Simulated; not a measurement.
# CsSnBr3 (Pm-3m): the volume at zero pressure

Where does the pressure of CsSnBr3 (Pm-3m) vanish?

Program: an electronic-structure code. Level of theory: DFT PBE, scalar-relativistic, plane waves, PAW. These are calculated values, not measurements.

## (1) The starting structure

It takes space group Pm-3m (No. 221, cubic). The conventional cell has a = 5.839 Å, b = 5.839 Å, c = 5.839 Å, α = 90.00°, β = 90.00°, γ = 90.00°. Around Cs (site symmetry m-3m) lie 12 Br at 4.13 Å. Sn (site symmetry m-3m) has 6 Br at 2.92 Å as nearest neighbours. Br (site symmetry 4/mmm) is surrounded by 2 Sn at 2.92 Å and 4 Cs at 4.13 Å.

As a file:

```
Cs Sn Br
1.0
     5.83901    0.00000    0.00000
     0.00000    5.83901    0.00000
     0.00000    0.00000    5.83901
Cs Sn Br
1 1 3
Direct
  0.00000 0.00000 0.00000
  0.50000 0.50000 0.50000
  0.50000 0.00000 0.50000
  0.50000 0.50000 0.00000
  0.00000 0.50000 0.50000
```

## (2) First run, at the start cell

input.yaml reads:

```yaml
crystal:
  lattice:
    - [5.83900561, 0.0, 0.0]
    - [0.0, 5.83900561, 0.0]
    - [0.0, 0.0, 5.83900561]
  atoms:
    - { symbol: Cs, position: [0.0, 0.0, 0.0] }
    - { symbol: Sn, position: [0.5, 0.5, 0.5] }
    - { symbol: Br, position: [0.5, 0.0, 0.5] }
    - { symbol: Br, position: [0.5, 0.5, 0.0] }
    - { symbol: Br, position: [0.0, 0.5, 0.5] }
basis:
  ecutwfc: 420
  ecutrho_ratio: 4
kpoints:
  mp_grid: { grid: [6, 6, 6] }
hamiltonian:
  xc: pbe
scf:
  occupations: { method: gaussian, width: 0.05 }
output:
  forces: true
  stress: true
  eigenvalues: true
```

Command:

```bash
> dft run input.yaml --threads 1 --pin off --max-ram 2560MiB --backend cpu --events-out ev --progress --plain --runs-dir out
```

Further steps of the session: A new volume, run 2; A new volume, run 3.

**Question.** What will these runs give? Wanted: volume; pressure; conventional cell; gap on the mesh.

The runs gave:

| quantity | value |
| --- | --- |
| volume | 41.003 Å³/atom |
| pressure | 0.00 GPa |
| conventional cell | a = 5.897 Å, b = 5.897 Å, c = 5.897 Å, α = 90.00°, β = 90.00°, γ = 90.00° |
| gap on the mesh | 0.65 eV |

**Reading.** The volume went from 39.81 to 41.00 Å³/atom (+3.0 %), where 0.00 GPa is left. Against the measured lattice constant a of CsSnBr3, 5.7956 Å (powder; quoted in “Changes in charge density vs changes in formal oxidation states: The case of Sn halide perovskites and their ordered vacancy analogues”, 2017, arxiv:1705.01565), the calculated 5.897 Å is off by +1.7 %. 3 values of this kind are on record (5.7848 to 5.8031 Å); this one was drawn at random among those near their median, those with a stated uncertainty first. The calculation has no thermal expansion or zero-point motion.

The gaps are Kohn-Sham values of a semilocal functional, not quasiparticle or optical gaps. Such gaps usually fall short of the measured ones.

**Sources of the measured values.**

“Changes in charge density vs changes in formal oxidation states: The case of Sn halide perovskites and their ordered vacancy analogues”, 2017, arxiv:1705.01565 quotes, for a powder of CsSnBr3: lattice constant a 5.7956 ± 0.0007 Å.

Run times: 3 timed runs behind this (PBE single point; inputs of 5 atoms) took 3.8 to 4.4 s of wall time each, on one thread of Intel Xeon 6975P-C (Granite Rapids). The hosts were shared with other jobs. The program was a development build.
